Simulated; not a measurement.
A run of the program is set up as follows.

The input input.yaml:

```yaml
crystal:
  lattice:
    - [0.0, 2.8084536552, 2.8084536552]
    - [2.8084536552, 0.0, 2.8084536552]
    - [2.8084536552, 2.8084536552, 0.0]
  atoms:
    - { symbol: Se, position: [0.5, 0.5, 0.5] }
    - { symbol: Ge, position: [0.0, 0.0, 0.0] }
kpoints:
  mp_grid: { grid: [8, 8, 8] }
scf:
  occupations: { method: gaussian, width: 0.02 }
hamiltonian:
  xc: rpbe
  pseudopotentials: { kind: all_electron, lapw: { basis_error: 0.001 } }
output:
  forces: true
  stress: true
  eigenvalues: true
```

Potentials or basis: all-electron LAPW, scalar-relativistic.

The run is started by

```sh
$ dft run input.yaml --threads 1 --pin off --max-ram 3072MiB --backend cpu --events-out ev --progress --plain --runs-dir out
```

Q: Estimate the pressure.

A: 3.2 GPa.

Q: What does it give for the band gap on the k mesh?

A: 0.12 eV, direct.

A k mesh can miss the band edges.

Time and hardware: the RPBE single point behind this (2 atoms in its input) took 5.3 s of wall time on one thread of Arm Neoverse V2, with a peak memory of 0.27 GiB. The host was shared, so the time is rough. The program was a development build.
